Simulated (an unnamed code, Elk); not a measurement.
Core-level binding energy of Zr in ZrIr

```xyz
4
Lattice="0.0000 3.3180 3.3180 3.3180 0.0000 3.3180 3.3180 3.3180 0.0000" Properties=species:S:1:pos:R:3 pbc="T T T"
Zr    1.6590    1.6590    1.6590
Zr    4.9770    4.9770    4.9770
Ir    0.0000    0.0000    0.0000
Ir    3.3180    3.3180    3.3180
```

The cell is entry 1523583 of the Crystallography Open Database, unrelaxed.

All numbers are LDA results (scalar-relativistic) from Elk 11.2.3 (with local patches), with a Γ-centred 7×7×7 k mesh, Fermi–Dirac smearing of 0.082 eV, R·Kmax = 7, lmax = 8, sphere radii Zr 2.48, Ir 2.67 bohr, no spin polarisation. Methods: all-electron APW+lo with Dirac cores.

Spin–orbit coupling is left out of the bands (the Dirac cores keep it), which matters for the heavy atoms. Elk's basis wasn't converged run by run.

Part or all of an electron is taken from a core state of atom 1 (Zr) and put into the lowest empty bands, so the cell stays neutral. The hole repeats at 4.7 Å and is shared by both spins, which makes its energy higher than that of a spin-polarised hole, most of all for deep s shells.

PAW puts the pressure of this cell at -12.16 GPa.

| hole | ground-state level below the Fermi level (eV) | ΔE per electron (eV) | level below the new Fermi level (eV) | valence charge drawn into the sphere (e) |
| --- | --- | --- | --- | --- |
| 0.50 in 3p3/2 | 307.40 | 312.17 | 316.89 | ? |
| 1.00 in 3p3/2 | 307.40 | 316.79 | ? | 1.047 |

Task: What belongs in the row "1.00 in 3p3/2", column "level below the new Fermi level (eV)"?

Result: 325.95.

Task: Fill in "valence charge drawn into the sphere (e)" for the row "0.50 in 3p3/2".

Result: 0.501.

Task: Which two entries should agree by Slater's transition-state argument, and do they?

Result: The level at half a hole and the energy of the whole hole: 316.89 against 316.79 eV, a difference of 0.10 eV. The whole hole costs 9.4 eV more than the depth of the ground-state level.

Task: What does the unnamed code give on PAW files with a hole dataset, in the same cell and mesh (cutoff 420 eV, files made under PBE, valence without spin)?

Result: 3p 320.82 eV. For p, d and f shells these are weighted means of the spin–orbit lines, which lie above the line of higher j. The two programs treat the hole's spin and the core's relativity in different ways, so their absolute values needn't agree.

Wall-clock times with 4 atoms in the input: unnamed code, 6.3 s, on one thread of Arm Neoverse V2. The hosts were shared, and the unnamed code was a development build.
